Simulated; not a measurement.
Space group Fm-3m (No. 225). a = 5.565 Å, b = 5.565 Å, c = 5.565 Å, α = 90.00°, β = 90.00°, γ = 90.00°
```
atom site symmetry x y z
  Tl    4a m-3m  0.0000  0.0000  0.0000
   F    4b m-3m  0.0000  0.5000  0.0000
```

Equation of state of this TlF structure (not necessarily the ground state), with shape and atoms relaxed at each volume where symmetry leaves them free. Theory: DFT r2SCAN, scalar-relativistic, plane waves, PAW.

Settings: cutoff 500 eV, Γ-centred mesh 10×10×10 on the computed 2-atom cell, Gaussian smearing of 0.02 eV; no spin polarisation.

| V (Å³/atom) | E − E(largest V) (meV/atom) | P (GPa) | gap on mesh (eV) |
| --- | --- | --- | --- |
| 20.255 | 2.61 | 2.85 | 2.15 |
| 20.901 | -5.67 | 1.30 | 2.27 |
| 21.548 | -8.27 | 0.02 | 2.38 |
| 22.194 | -6.11 | -1.05 | 2.48 |
| 22.841 | 0.00 | -1.95 | 2.57 |

Fit a third-order Birch–Murnaghan equation to E(V).

V0 = 21.56 Å³/atom, B0 = 39 GPa, B0' = 5.0.

Spin-orbit coupling is left out, which matters for the bands of heavy elements.

Wall-clock times with 2 atoms in the input, where recorded: r2SCAN fixed-volume relaxation (4 runs), 15 to 16 s each; r2SCAN cell relaxation, 40 s. They ran on one thread (processor not recorded). This isn't a like-for-like benchmark. The program was a development build.
